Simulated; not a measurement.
**GaAs: C on an As site**

The calculation used DFT PBEsol, scalar-relativistic, plane waves, PAW. (420 eV cutoff, 3×3×3 k-mesh, Gaussian smearing of 0.02 eV, collinear spin in charge 0 alone)

Host crystal, relaxed:

```
CELL_PARAMETERS angstrom
0.00000 2.82898 2.82898
2.82898 0.00000 2.82898
2.82898 2.82898 0.00000
ATOMIC_POSITIONS crystal
Ga 0.00000 0.00000 0.00000
As 0.75000 0.75000 0.75000
```

Supercell of 32 atoms, rows in host cell vectors: -1 -1 3; -1 -1 -1; 3 -1 -1. Atoms relax at the host's cell from a start displaced at random by 0.06 Å near the defect, so other minima may exist. The cell is small, so energies carry finite-size errors of tenths of an eV. The host's Kohn–Sham gap is 0.43 eV.

Starting moments were lost in some runs.

Defect: C on an As site, charge 0.

Command:

```bash
dft run input.yaml --threads 4 --pin off --max-ram 8192MiB --backend cpu --events-out ev --progress --plain --runs-dir out
```

The input:

```yaml
crystal:
  lattice:
    - [5.6579528202, 5.6579528202, -5.6579528202]
    - [-5.6579528202, -5.6579528202, -5.6579528202]
    - [-5.6579528202, 5.6579528202, 5.6579528202]
  atoms:
    - { symbol: Ga, position: [0.2510524591, -0.0067067877, 0.73920708], spin: 0.2 }
    - { symbol: Ga, position: [0.5, 0.75, 0.75] }
    - { symbol: Ga, position: [0.75, 0.5, 0.75] }
    - { symbol: Ga, position: [0.75, 0.0, 0.25] }
    - { symbol: Ga, position: [-0.0005601746, 1.0006128293, 0.0045177049], spin: 0.2 }
    - { symbol: Ga, position: [0.2478233849, 0.7581725839, 0.0009510329], spin: 0.2 }
    - { symbol: Ga, position: [0.5, 0.5, 0.0] }
    - { symbol: Ga, position: [0.75, 0.25, 0.0] }
    - { symbol: Ga, position: [0.0, 0.25, 0.75] }
    - { symbol: Ga, position: [0.5, 0.0, 0.5] }
    - { symbol: Ga, position: [0.75, 0.75, 0.5] }
    - { symbol: Ga, position: [0.0, 0.75, 0.25] }
    - { symbol: Ga, position: [0.25, 0.5, 0.25] }
    - { symbol: Ga, position: [0.5016508448, 0.2657633866, 0.2640246871], spin: 0.2 }
    - { symbol: Ga, position: [0.0, 0.5, 0.5] }
    - { symbol: Ga, position: [0.25, 0.25, 0.5] }
    - { symbol: C, position: [0.2598979653, 0.0032654896, -0.0006812895], spin: 0.2 }
    - { symbol: As, position: [0.5, 0.75, 0.0] }
    - { symbol: As, position: [0.75, 0.5, 0.0] }
    - { symbol: As, position: [0.75, 0.0, 0.5] }
    - { symbol: As, position: [0.0, 0.0, 0.25] }
    - { symbol: As, position: [0.25, 0.75, 0.25] }
    - { symbol: As, position: [0.5, 0.5, 0.25] }
    - { symbol: As, position: [0.75, 0.25, 0.25] }
    - { symbol: As, position: [0.0, 0.25, 0.0] }
    - { symbol: As, position: [0.5, 0.0, 0.75] }
    - { symbol: As, position: [0.75, 0.75, 0.75] }
    - { symbol: As, position: [0.0, 0.75, 0.5] }
    - { symbol: As, position: [0.25, 0.5, 0.5] }
    - { symbol: As, position: [0.5, 0.25, 0.5] }
    - { symbol: As, position: [0.0, 0.5, 0.75] }
    - { symbol: As, position: [0.25, 0.25, 0.75] }
  host:
    lattice:
      - [0.0, 2.8289764101, 2.8289764101]
      - [2.8289764101, 0.0, 2.8289764101]
      - [2.8289764101, 2.8289764101, 0.0]
    atoms:
      - { symbol: Ga, position: [0.0, 0.0, 0.0] }
      - { symbol: As, position: [0.75, 0.75, 0.75] }
basis:
  ecutwfc: 420
  xc_grid: 2
kpoints:
  mp_grid: { grid: [3, 3, 3], shift: [0.0, 0.0, 0.0] }
hamiltonian:
  xc: pbesol
scf:
  occupations: { method: gaussian, width: 0.02 }
output:
  forces: true
  stress: false
  eigenvalues: true
  populations: true
  charged_corrections:
    defect_position: [0.25, 0.0, 0.0]
    epsilon: [[16.1952, 0.0, 0.0], [0.0, 16.1952, 0.0], [0.0, 0.0, 16.1952]]
  write_density: true
  write_potential: true
  elf: true
  volumetric_format: npy
magnetization:
  spin_polarized: true
relax:
  adjacent_minimum: "off"
  f_tol: 0.025
  max_steps: 45
```

From the output:

```
Warning: RAYON_NUM_THREADS=4 ignored (pool sized by the plan → 4); use --threads N
Crystal: 32 atoms, lattice volume = 724.499 Å³
Basis set: ecut = 420 eV, 14171 PW (Γ), exchange–correlation on 144×144×144 points (8 copies of the dense FFT grid, shifted against one another)
Bands: 263, of which v1, the nominal top of the filled ones, is band 219 counted from 1 (218 counted from 0)
Symmetry: 1 space group operations
Space group: P1 (ITA 1), of the structure as read, at distance tolerance 9.0e-5 Å
k-points: 14 of 27 (time reversal used)
relax step   1: F+E_penalty+E_count = -132337.97788150 eV  Δ(F+E_penalty+E_count) = +0.000e0 eV  max|allowed force component| = 2.451e0 eV/Å  Δτ_max = 0.0000 Å
relax step   2: F+E_penalty+E_count = -132339.60537500 eV  Δ(F+E_penalty+E_count) = -1.627e0 eV  max|allowed force component| = 1.596e0 eV/Å  Δτ_max = 0.1986 Å
relax step   3: F+E_penalty+E_count = -132340.63015744 eV  Δ(F+E_penalty+E_count) = -1.025e0 eV  max|allowed force component| = 6.707e-1 eV/Å  Δτ_max = 0.1976 Å
relax step   4: F+E_penalty+E_count = -132340.83269656 eV  Δ(F+E_penalty+E_count) = -2.025e-1 eV  max|allowed force component| = 5.875e-2 eV/Å  Δτ_max = 0.1233 Å
relax step   5: F+E_penalty+E_count = -132340.83701066 eV  Δ(F+E_penalty+E_count) = -4.314e-3 eV  max|allowed force component| = 7.605e-3 eV/Å  Δτ_max = 0.0127 Å
SCF converged after 6 iterations
Free energy (F): -132340.837011 eV
E sigma→0 (E₀):  -132340.835717 eV
Fermi energy:    7.623798 eV
```

The relaxation gained 2.86 eV in 5 steps. It took 15 min on 4 threads of Intel(R) Xeon(R) 6975P-C (Granite Rapids), with other jobs on the host, peak memory 5.9 GiB.